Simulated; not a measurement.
# GaP: one crystal by all-electron and frozen-core methods

The same cell of GaP is computed with all-electron LAPW, frozen-core PAW and datasets made for this crystal, to set the results side by side.

Computed with an electronic-structure code (DFT PBEsol, scalar-relativistic, unless a step's input says otherwise).

**Measured values to compare with.**

From “Stacking defects in GaP nanowires: Electronic structure and optical properties”, 2018, arxiv:1810.01194, for a bulk crystal of GaP at 10 K: band gap 2.34 eV (indirect).

The results are compared with them further down.

### Step 1. The starting structure

It takes space group F-43m (No. 216, cubic). Conventional cell: a = 5.451 Å, b = 5.451 Å, c = 5.451 Å, α = 90.00°, β = 90.00°, γ = 90.00°. Around Ga (site symmetry -43m) lie 4 P at 2.36 Å. P (site symmetry -43m) is surrounded by 4 Ga at 2.36 Å.

Structure file:

```
CELL_PARAMETERS angstrom
0.00000 2.72525 2.72525
2.72525 0.00000 2.72525
2.72525 2.72525 0.00000
ATOMIC_POSITIONS crystal
Ga 0.00000 0.00000 0.00000
P 0.75000 0.75000 0.75000
```

The structure is an experimental refinement, used without relaxation.

Atoms are numbered in the order of the input: Ga1, P2.

### Step 2. All-electron LAPW

input.yaml reads:

```yaml
crystal:
  lattice:
    - [0.0, 2.72525, 2.72525]
    - [2.72525, 0.0, 2.72525]
    - [2.72525, 2.72525, 0.0]
  atoms:
    - { symbol: Ga, position: [0.0, 0.0, 0.0] }
    - { symbol: P, position: [0.75, 0.75, 0.75] }
kpoints:
  mp_grid: { grid: [12, 12, 12] }
  band_path:
    path:
      - [0.0, 0.0, 0.0]
      - [-0.5, -0.5, 0.0]
      - [-0.375, -0.375, 0.25]
      - [-0.375, 0.0, 0.375]
      - [0.0, 0.0, 0.0]
      - [0.0, 0.0, 0.5]
      - [-0.5, -0.25, 0.25]
      - [-0.5, -0.5, 0.0]
    npoints: 14
scf:
  occupations: { method: fermi_dirac, width: 0.08 }
hamiltonian:
  xc: pbesol
  pseudopotentials: { kind: all_electron, lapw: { basis_error: 0.0005 } }
output:
  forces: true
  stress: true
  eigenvalues: true
  fatbands: true
  populations: true
  dos: { projected: true, de: 0.2, e_range: [-14, 8] }
```

Started as:

```bash
dft run input.yaml --threads 1 --pin off --max-ram 3072MiB --backend cpu --events-out ev --progress --plain --runs-dir out
```

Log:

```text
Ga: projections on atomic orbitals take those of the free atom 1s2 2s2 2p6 3s2 3p6 3d10 4s2 4p1, of charge +0.00 (hamiltonian.pseudopotentials.projection_atoms)
P: projections on atomic orbitals take those of the free atom 1s2 2s2 2p6 3s2 3p3, of charge +0.00 (hamiltonian.pseudopotentials.projection_atoms)
LAPW: plane waves up to 8.921 Å⁻¹, error target 5.0e-4 eV per atom; small_component_spin mean_spin; P in spheres of 1.065 Å, 13 of its electrons in bands, Dirac shells []; Ga in spheres of 1.295 Å, 21 of its electrons in bands, Dirac shells []
Engine: dft
Pseudopotentials: kind: all_electron
Pseudopotential: Ga, LAPW, valence charge 21, Koelling and Harmon's equation, gaussian nucleus
Pseudopotential: P, LAPW, valence charge 13, Koelling and Harmon's equation, gaussian nucleus
Functional definition: PBEsol
  exchange = pbesol_x
  correlation = pbesol_c
Crystal: 2 atoms, lattice volume = 40.481 Å³
Basis set: ecut = 303.1940818384936 eV, 531 PW (Γ), exchange–correlation at level 2
Bands: 21, of which v1, the nominal top of the filled ones, is band 17 counted from 1 (16 counted from 0)
Symmetry: 24 space group operations
Space group: F-43m (ITA 216), of the structure as read, at distance tolerance 3.4e-5 Å
k-points: 72 of 1728 (time reversal used)
Non-local potential: Ga, projectors of the file, none
Non-local potential: P, projectors of the file, none
Initial density: superposition of atomic densities (chi_scale 0.1, normalization cell, long waves kept (reshape's long-wave potential 0.00 eV rms))
Initial wavefunctions: plane waves of lowest kinetic energy (no species holds an atomic orbital)
Functional: x = pbesol(κ = 0.804, μ = 0.12345679012345678), c = pbesol(β = 0.046)
iter 1 solved again at ethr=2.23e-3 eV; its pass at ethr=1.00e-1 eV (dr2=7.58e-1 eV) is discarded
SCF iter   1: F=—  HF=-62154.491201 eV  |F-HF|=—  |Δ(HF+E_count)|=         —  Δρ=3.76e-2  dr2=7.60e-1  ethr=2.23e-3  ⟨swp⟩=2.0  Hψ=10328  notcnv=0
preconditioner: auto → none  [insulator: Δε(μ)=1.942 eV  Ē_g=14.961 eV  σ=0.080 eV  W_gap=1.00  n_scr=14 (ndim 8)  ℏωp=24.8 eV  f_vac=0.017  D(μ)=0.00/eV (n_scr^D=0)  ε∞_Penn≈3.7]
iter 2 solved again at ethr=2.15e-4 eV; its pass at ethr=2.23e-3 eV (dr2=7.30e-2 eV) is discarded
SCF iter   2: F=—  HF=-62154.244840 eV  |F-HF|=—  |Δ(HF+E_count)|=   2.46e-1  Δρ=1.48e-2  dr2=7.29e-2  ethr=2.15e-4  ⟨swp⟩=2.0  Hψ=7676  notcnv=0
SCF iter   3: F=—  HF=-62154.216716 eV  |F-HF|=—  |Δ(HF+E_count)|=   2.81e-2  Δρ=6.66e-3  dr2=1.36e-2  ethr=2.14e-4  ⟨swp⟩=2.0  Hψ=4387  notcnv=0
SCF iter   4: F=—  HF=-62154.211354 eV  |F-HF|=—  |Δ(HF+E_count)|=         —  Δρ=2.13e-3  dr2=1.74e-3  ethr=3.99e-5  ⟨swp⟩=2.0  Hψ=4147  notcnv=0
the basis was enlarged: its passes take 233.2 KiB over the memory plan, 1 of 1 planned eigensolver slots
SCF iter   5: F=—  HF=-62154.210540 eV  |F-HF|=—  |Δ(HF+E_count)|=   8.14e-4  Δρ=3.20e-4  dr2=2.90e-5  ethr=5.12e-6  ⟨swp⟩=2.0  Hψ=4145  notcnv=0
SCF iter   6: F=—  HF=-62154.210551 eV  |F-HF|=—  |Δ(HF+E_count)|=   1.14e-5  Δρ=3.99e-5  dr2=4.15e-7  ethr=8.54e-8  ⟨swp⟩=3.0  Hψ=4368  notcnv=0
SCF iter   7: F=-62154.210552 eV  HF=-62154.210552 eV  |F-HF|=2.66e-9  |Δ(HF+E_count)|=   5.96e-7  Δρ=3.22e-6  dr2=5.85e-9  ethr=1.22e-9  ⟨swp⟩=3.0  Hψ=4404  notcnv=0
SCF 1 converged in 7 iterations: F = -62154.210552 eV  dr2 = 5.85e-9
NSCF: frozen V_eff on 99 k-points
SCF converged after 7 iterations
Free energy (F): -62154.210552 eV
Harris-Foulkes:  -62154.210552 eV  (|F-HF|=2.66e-9)
Internal energy: -62154.210549 eV  (E = F + TS)
E sigma→0 (E₀):  -62154.210551 eV
Entropy (-TS):   -0.000003 eV (-0.001 meV/atom)
Fermi energy:    9.165769 eV
--- Per-component energies (eV) ---
  E_band       = -1791.970386
  E_kinetic    = 63218.711537
  E_xc         = -2634.840009
  E_electrostatic = -122738.082077  (all electrons and nuclei)
  E_smearing   = -0.000003  (= −TS)
  E_closure    = 0.000000  (closes the sum)
  E_atoms      = -62144.310062  (free atoms, spherical and without spin; not in F)
  Σ components = -62154.210552   (vs F -62154.210552, Δ=0.00e0)
  Basis errors (estimates in eV, not in F): energy 2.2e-4 per atom: plane waves 2.0e-4 (1.2e-4 summed), levels above the bands 6.5e-39, relativity 2.8e-9, radial functions 2.0e-5, core shells 7.8e-12; eigenvalues (radial functions only) 6.2e-7; not estimated: angular momenta, meshes, grids; target (lapw.basis_error) 5.0e-4; muffin-tin radii P 1.065 Å, Ga 1.295 Å
--- Forces (eV/Å), atoms counted from 1 ---
  atom   1  Ga     0.00000000    -0.00000000    -0.00000000
  atom   2  P     -0.00000000     0.00000000     0.00000000
  max |Σ_I F_I| component: 1.40e-17 eV/Å
--- Stress (GPa, compression-positive) ---
       -0.565640       0.000000      -0.000000
        0.000000      -0.565640       0.000000
       -0.000000       0.000000      -0.565640
  P = ⅓ Tr σ = -0.5656 GPa (-5.656 kbar)
--- Band table (eV; the first three rows and the last of 72) ---
  k-point 0: bands = ["-158.9532", "-134.5442", "-109.6896", "-109.6896", "-109.6896", "-85.4463", "-85.4463", "-85.4463", "-6.1013", "-6.1013", "-6.1013", "-6.0013", "-6.0013", "-4.0795", "8.4404", "8.4404", "8.4404", "10.1870", "12.2632", "12.2632", "12.2632"]
  k-point 1: bands = ["-158.9532", "-134.5442", "-109.6896", "-109.6896", "-109.6896", "-85.4463", "-85.4463", "-85.4463", "-6.1077", "-6.0991", "-6.0991", "-6.0014", "-6.0014", "-3.9884", "7.5226", "8.3284", "8.3284", "10.6908", "12.4346", "12.4346", "12.4548"]
  k-point 2: bands = ["-158.9532", "-134.5442", "-109.6896", "-109.6896", "-109.6896", "-85.4463", "-85.4463", "-85.4463", "-6.1245", "-6.0933", "-6.0933", "-6.0012", "-6.0012", "-3.7212", "6.0256", "8.0646", "8.0646", "10.7810", "12.8156", "12.8156", "13.3848"]
  k-point 71: bands = ["-158.9532", "-134.5442", "-109.6896", "-109.6896", "-109.6896", "-85.4463", "-85.4463", "-85.4463", "-6.2002", "-6.0626", "-6.0411", "-6.0168", "-5.9926", "-0.9867", "1.8500", "4.8150", "4.9665", "13.0382", "13.2686", "14.4545", "14.4651"]
--- Löwdin populations: 2 sites ---
  site symbol       q [e]
     0     Ga     30.9260
     1      P     15.0289
  spilling = 0.000981 (of n_electrons = 46.000000)
```

It took 40 s on 1 thread of Arm Neoverse V2, shared host; peak memory 0.35 GiB.

In short: pressure -0.57 GPa; gap 1.47 eV, indirect from Γ to Γ–X.

At the corners of the path (eV, zero at the valence-band top):

```
point  band 14  band 15  band 16  band 17  band 18  band 19  band 20
    Γ   -12.52     0.00     0.00     0.00     1.75     3.82     3.82
    X    -9.52    -6.80    -2.71    -2.71     1.52     1.72    10.53
    U    -9.56    -6.59    -3.99    -2.28     2.07     4.72     8.16
    K    -9.56    -6.59    -3.99    -2.28     2.07     4.72     8.16
    Γ   -12.52     0.00     0.00     0.00     1.75     3.82     3.82
    L   -10.43    -6.69    -1.13    -1.13     1.59     4.64     4.64
    W    -9.43    -6.59    -3.63    -3.47     4.60     4.83     6.01
    X    -9.52    -6.80    -2.71    -2.71     1.52     1.72    10.53
```

States per cell, counted by energy window (eV from the valence-band top, on a grid of 0.20 eV):

```
from  to  total  P 3p  Ga 4p  Ga 4s  P 3s
 -10  -9   0.57  0.01   0.15   0.03  0.35
  -9  -8   0.00  0.00   0.00   0.00  0.00
  -8  -7   0.00  0.00   0.00   0.00  0.00
  -7  -6   1.03  0.47   0.09   0.41  0.05
  -6  -5   0.49  0.22   0.06   0.15  0.06
  -5  -4   0.25  0.12   0.03   0.06  0.04
  -4  -3   1.09  0.63   0.35   0.06  0.03
  -3  -2   1.47  0.92   0.45   0.05  0.03
  -2  -1   1.30  0.90   0.34   0.02  0.01
  -1   0   0.37  0.28   0.07   0.00  0.00
   0   1   0.00  0.00   0.00   0.00  0.00
   1   2   0.15  0.02   0.06   0.03  0.02
   2   3   1.41  0.33   0.40   0.34  0.18
   3   4   0.99  0.26   0.30   0.17  0.10
   4   5   1.55  0.34   0.73   0.11  0.08
   5   6   1.33  0.31   0.58   0.07  0.04
```

### Step 3. Frozen-core PAW

input.yaml: that of step 2 with these lines changed.

```diff
@@ -25,3 +25,3 @@
   xc: pbesol
-  pseudopotentials: { kind: all_electron, lapw: { basis_error: 0.0005 } }
+  pseudopotentials: { kind: paw }
 output:
@@ -30,4 +30,9 @@
   eigenvalues: true
-  fatbands: true
+  efg: { contact_densities: true }
   populations: true
+  bader: true
   dos: { projected: true, de: 0.2, e_range: [-14, 8] }
+  write_density: true
+  write_potential: true
+  elf: true
+  volumetric_format: npy
```

Started as:

```bash
dft run input.yaml --threads 1 --pin off --max-ram 3072MiB --backend cpu --events-out ev --progress --plain --runs-dir out
```

Log, shortened:

```text
[...]
Pseudopotentials: kind: paw
Pseudopotential: Ga, paw, valence charge 13, recommended cutoff 420 eV (normal)
Pseudopotential: P, paw, valence charge 5, recommended cutoff 420 eV (normal)
[... 1 set-up line as earlier in the session ...]
[...]
Crystal: 2 atoms, lattice volume = 40.481 Å³
Basis set: ecut = 420 eV, 749 PW (Γ), exchange–correlation on 54×54×54 points (8 copies of the dense FFT grid, shifted against one another)
Bands: 13, of which v1, the nominal top of the filled ones, is band 9 counted from 1 (8 counted from 0)
[... 2 set-up lines as earlier in the session ...]
k-points: 72 of 1728 (time reversal used)
[...]
SCF iter   1: F=—  HF=-4484.062111 eV  |F-HF|=—  |Δ(HF+E_count)|=         —  Δρ=4.54e-3  dr2=1.36e-2  ethr=1.77e-3  ⟨swp⟩=6.2  Hψ=6085  notcnv=0
[...]
  P = ⅓ Tr σ = -0.5515 GPa (-5.515 kbar)
--- PAW observables at the nuclei: V_zz in 10²¹ V/m², potentials from the cell's mean, atoms counted from 1 ---
  atom   1  Ga V_zz =    -0.000000   η = 0.0000   by run symmetry: forbidden
            electrostatic potential = -4130.113398 V   contact ρ = 187045.532825 e/Å³
  atom   2  P  V_zz =    +0.000000   η = 0.0000   by run symmetry: forbidden
            electrostatic potential = -1494.360897 V   contact ρ = 15961.714343 e/Å³
--- Band table (eV; the first three rows and the last of 72) ---
  k-point 0: bands = ["-7.5590", "-7.5590", "-7.5590", "-7.4589", "-7.4589", "-5.5264", "6.9934", "6.9934", "6.9934", "8.7376", "10.8125", "10.8125", "10.8125"]
[...]
--- Löwdin populations: 2 sites ---
  site symbol       q [e]
     0     Ga     12.9772
     1      P      4.9732
  spilling = 0.002758 (of n_electrons = 18.000000)
--- Bader charges: 2 sites ---
  site symbol  charge [e]  shift [e]
     0     Ga      0.7983     0.0011
     1      P     -0.7983     0.0011
  estimated error of the sums over rays = 4.1e-4 e
```

It took 25 s on 1 thread of Arm Neoverse V2, shared host; peak memory 0.38 GiB.

This run gives: pressure -0.55 GPa; gap 1.47 eV, indirect from Γ to Γ–X.

```
atom  Bader charge (e)  basin volume (Å³)
 Ga1             +0.80              15.39
  P2             -0.80              25.09
```

The fields are shown in the conventional cell of this run's space group, carried over from its grid by interpolation.

Density in a lattice plane of the grid's cell (edges 5.45 and 5.45 Å, at 0.000 of the third edge), which holds Ga.

Ten even steps from '0' (0.02 e/Å³) to '9' (52.38 e/Å³):
```
420000000000000000000002
000000000000000000000000
000000000000000000000000
000000000000000000000000
000000000000000000000000
000000000000000000000000
000000000000000000000000
000000000000000000000000
000000000002420000000000
000000000015951000000000
000000000002420000000000
000000000000000000000000
000000000000000000000000
000000000000000000000000
000000000000000000000000
000000000000000000000000
000000000000000000000000
000000000000000000000000
420000000000000000000002
951000000000000000000015
```
Columns run along the first of these edges and rows up along the second, over one cell in 24 and 20 even steps from the bottom left corner. Atoms in the plane (fractional): Ga at (0.00, 0.00), Ga at (0.50, 0.50).

ELF in the same plane.

Ten even steps from '0' (0.01) to '9' (0.55):
```
001345531000000013554310
123456653100000135665432
444579875321112357897544
445799987542224578999754
446799999764446799999764
224578999754445799987542
112357897544444579875321
000135665432123456653100
000013554310001345531000
000012444300800344421000
000013554310001345531000
000135665432123456653100
112357897544444579875321
224578999754445799987542
446799999764446799999764
445799987542224578999754
444579875321112357897544
123456653100000135665432
001345531000000013554310
800344421000000012444300
```
Columns run along the first of these edges and rows up along the second, over one cell in 24 and 20 even steps from the bottom left corner. Atoms in the plane (fractional): Ga at (0.00, 0.00), Ga at (0.50, 0.50).

Both are smooth fields of the valence electrons: close to the nuclei they are not physical.

The highest ELF values outside the cores: 0.91 on the P–Ga line, 0.9 Å from P.

### Step 4. Datasets made for this crystal

input.yaml: that of step 3 with these lines changed.

```diff
@@ -20,3 +20,3 @@
       - [-0.5, -0.5, 0.0]
-    npoints: 14
+    npoints: 8
 scf:
@@ -25,3 +25,3 @@
   xc: pbesol
-  pseudopotentials: { kind: paw }
+  pseudopotentials: { kind: all_electron, datasets: crystal }
 output:
@@ -31,8 +31 @@
   efg: { contact_densities: true }
-  populations: true
-  bader: true
-  dos: { projected: true, de: 0.2, e_range: [-14, 8] }
-  write_density: true
-  write_potential: true
-  elf: true
-  volumetric_format: npy
```

Started as:

```bash
dft run input.yaml --threads 1 --pin off --max-ram 3072MiB --backend cpu --events-out ev --progress --plain --runs-dir out
```

Log, shortened:

```text
[...]
[... 1 set-up line as earlier in the session ...]
Pseudopotential: Ga, paw, valence charge 13, recommended cutoff 240 eV (normal), Koelling and Harmon's equation, gaussian nucleus
Pseudopotential: P, paw, valence charge 5, recommended cutoff 240 eV (normal), Koelling and Harmon's equation, gaussian nucleus
[... 1 set-up line as earlier in the session ...]
[...]
Crystal: 2 atoms, lattice volume = 40.481 Å³
Basis set: ecut = 240 eV, 331 PW (Γ), exchange–correlation on 40×40×40 points (8 copies of the dense FFT grid, shifted against one another)
Bands: 13, of which v1, the nominal top of the filled ones, is band 9 counted from 1 (8 counted from 0)
[... 2 set-up lines as earlier in the session ...]
k-points: 72 of 1728 (time reversal used)
[...]
--- Forces (eV/Å), atoms counted from 1 ---
  atom   1  Ga    -0.00000000     0.00000000     0.00000000
  atom   2  P      0.00000000    -0.00000000     0.00000000
[...]
--- Stress (GPa, compression-positive) ---
       -0.567887      -0.000000      -0.000000
       -0.000000      -0.567887       0.000000
       -0.000000       0.000000      -0.567887
  P = ⅓ Tr σ = -0.5679 GPa (-5.679 kbar)
--- PAW observables at the nuclei: V_zz in 10²¹ V/m², potentials from the cell's mean, atoms counted from 1 ---
  atom   1  Ga V_zz =    +0.000000   η = 0.0000   by run symmetry: forbidden
            electrostatic potential = -4128.462776 V   contact ρ = 187113.520320 e/Å³
  atom   2  P  V_zz =    -0.000000   η = 0.0000   by run symmetry: forbidden
            electrostatic potential = -1492.847828 V   contact ρ = 15974.539811 e/Å³
--- Band table (eV; the first three rows and the last of 72) ---
  k-point 0: bands = ["-6.1011", "-6.1011", "-6.1011", "-6.0012", "-6.0012", "-4.0795", "8.4404", "8.4404", "8.4404", "10.1871", "12.2632"]
[...]
```

Wall time 15 s (1 thread of Arm Neoverse V2, shared host); peak memory 0.43 GiB.

In short: pressure -0.57 GPa; gap 1.47 eV, indirect from Γ to Γ–X.

```
atom  contact density (e/Å³)
 Ga1                187113.5
  P2                15974.54
```

### Step 5. Side by side

Highest filled and lowest empty level at the labelled points (eV from each run's valence-band top):

```
point  LAPW top  LAPW bottom  PAW top  PAW bottom  crystal datasets top  crystal datasets bottom
    Γ      0.00         1.75     0.00        1.74                  0.00                     1.75
    X     -2.71         1.52    -2.71        1.52                 -2.71                     1.52
    U     -2.28         2.07    -2.28        2.07                 -2.28                     2.07
    K     -2.28         2.07    -2.28        2.07                 -2.28                     2.07
    Γ      0.00         1.75     0.00        1.74                  0.00                     1.75
    L     -1.13         1.59    -1.13        1.58                 -1.13                     1.59
    W     -3.47         4.60    -3.48        4.60                 -3.47                     4.60
    X     -2.71         1.52    -2.71        1.52                 -2.71                     1.52
```

| method | pressure (GPa) | gap (eV) | SCF cycles, all passes |
| --- | --- | --- | --- |
| LAPW | -0.57 | 1.47 | 7 |
| PAW | -0.55 | 1.47 | 6 |
| crystal datasets | -0.57 | 1.47 | 8 |

### Step 6. Summary of results

| quantity | value |
| --- | --- |
| pressure | LAPW -0.57, PAW -0.55, crystal datasets -0.57 GPa |
| gap (LAPW) | 1.47 eV, indirect from Γ to Γ–X |
| Bader charges (PAW) | Ga1 +0.80, P2 -0.80 e |
| highest ELF (PAW) | 0.91, 0.91 Å from P |

What this shows: At this geometry the cell is under tension of 0.6 GPa, so it would shrink if let go. A gap opens: 1.47 eV, indirect from Γ to Γ–X. It is the Kohn-Sham gap of a semilocal functional, which mostly lies below the gap found in experiment. Measured gap of GaP: 2.34 eV (indirect; 10 K; quoted in “Stacking defects in GaP nanowires: Electronic structure and optical properties”, 2018, arxiv:1810.01194). This calculation gives 1.47 eV (-37.3 %). Semilocal functionals fall short of gaps. The calculation has no temperature and no excitons, and leaves out spin-orbit coupling. The top eV of the valence band is mostly P 3p (76 % of the projected weight). The projection holds only the free atom's occupied shells (Ga 4s, Ga 4p, P 3s, P 3p in this range). PAW lies +0.01 GPa from LAPW in pressure and less than 0.01 eV in the gap. LAPW took about 1.6 times as long as PAW (40 s against 25 s, on a shared host and with the outputs that each input asks for).
